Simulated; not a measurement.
Telling polymorphs of MgIn2S4 apart by ¹¹⁵In

Method: Kohn–Sham DFT, PBE, plane waves and PAW, scalar-relativistic, 420 eV cutoff. Q(¹¹⁵In) = 772.0 mb, I = 9/2. The cells come from the COD and the Materials Project (computed, not necessarily observed phases), with the atoms as given or relaxed (PBE, cell held). Calculated pressures reach 4 GPa in size in them. Spin–orbit coupling is left out.

Task: Rank the structures by their largest ¹¹⁵In |C_Q|, smallest first.
A. I-42d, 14 atoms in the cell run; In site: 4 S at 2.50–2.51 Å
B. Fd-3m, 14 atoms in the cell run; In site: 6 S at 2.61 Å

Result: B (13.4 MHz), A (173 MHz).

Timing: of two timed runs behind this, the shorter took 34 s of wall time and the longer 43 s, on one thread of Intel Xeon 6975P-C (Granite Rapids) or Intel Xeon Platinum 8375C (Ice Lake). Shared hosts; development build.
